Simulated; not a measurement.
A run of the program:

input.yaml

```yaml
crystal:
  lattice:
    - [4.7716, 0.0, 0.0]
    - [-2.3858, 4.1323268167, 0.0]
    - [0.0, 0.0, 7.8365]
  atoms:
    - { symbol: Bi, position: [0.3333333333, 0.6666666667, 0.75008] }
    - { symbol: Bi, position: [0.6666666667, 0.3333333333, 0.24992] }
    - { symbol: Eu, position: [0.0, 0.0, 0.0], spin: 7.0 }
    - { symbol: Mg, position: [0.3333333333, 0.6666666667, 0.3724] }
    - { symbol: Mg, position: [0.6666666667, 0.3333333333, 0.6276] }
hamiltonian:
  xc: pbe
  pseudopotentials: { kind: paw }
magnetization:
  spin_polarized: true
kpoints:
  mp_grid: { grid: [7, 7, 4] }
scf:
  occupations: { method: fermi_dirac, width: 0.05 }
output:
  forces: true
  stress: true
  eigenvalues: true
  write_density: true
  write_potential: true
  elf: true
  volumetric_format: npy
```

Potentials or basis: built-in PAW.

Command:

```bash
$ dft run input.yaml --threads 2 --pin off --max-ram 5632MiB --backend cpu --events-out ev --progress --plain --runs-dir out
```

Hardware: 2 threads of Arm Neoverse V2, with other jobs on the host.

**Question.** Estimate the wall time of this run.

**Answer.** It took 21 s on 2 threads of Arm Neoverse V2, with other jobs on the host, peak memory 0.62 GiB. Counts: scf iterations 12, plane waves 3009, k points 28, bands 45.
